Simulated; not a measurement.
Sensitivity of the gradients in N to the input

Cell: a Materials Project structure (computed, not necessarily an observed phase).

```cif
data_N
_symmetry_space_group_name_H-M 'R-3c:H'
_symmetry_Int_Tables_number 167
_cell_length_a 9.8617
_cell_length_b 9.8617
_cell_length_c 13.2075
_cell_angle_alpha 90.000
_cell_angle_beta 90.000
_cell_angle_gamma 120.000
loop_
_atom_site_label
_atom_site_type_symbol
_atom_site_symmetry_multiplicity
_atom_site_Wyckoff_symbol
_atom_site_fract_x
_atom_site_fract_y
_atom_site_fract_z
N1 N 36 f 0.1180 0.7198 0.4406
N4 N 12 c 0.0000 0.0000 0.9581
```

One atom of each set is listed; the run and its k-mesh use a cell of 16 atoms with edges of 7.20, 7.20, 7.20 Å.

Reference run. Level of theory: DFT, PBE, plane waves and PAW, scalar-relativistic, 420 eV cutoff, Γ-centred 5×5×5 k-points, Fermi–Dirac smearing 0.05 eV.

Q: The input is changed as follows: `scf.occupations.method`: fermi_dirac → methfessel_paxton; `scf.occupations.width`: 0.05 → 0.2; `kpoints.mp_grid.grid`: [5, 5, 5] → [4, 4, 4]. What happens to V_zz (10²¹ V/m²) and η?

A: 

| site | V_zz reference | η reference | V_zz changed | η changed |
| --- | --- | --- | --- | --- |
| N1 | -10.87 | 0.00 | -10.87 | 0.00 |
| N4 | -10.84 | 0.00 | -10.83 | 0.00 |

No V_zz moves by more than 0.01. The gap of 7.4 eV is far wider than the smearing, so the levels stay full or empty whatever the smearing's form; with a small gap this would fail. SCF iterations: 6 and 6. In the changed run the k-mesh is coarser than the standard one, yet the gradients stay close to the reference.

On the reference run: The largest force is 0.6 eV/Å, so the atoms aren't at the calculated equilibrium and relaxing them would move these values.

Cost: of two timed runs behind this (inputs of 16 atoms), the shorter took 20 s of wall time and the longer 30 s, on one thread of Arm Neoverse V1. Launch command: `dft run input.yaml --threads 1 --pin off --max-ram 2560MiB --backend cpu --events-out ev --progress --plain --runs-dir out`. The hosts were shared, and the program was a development build.
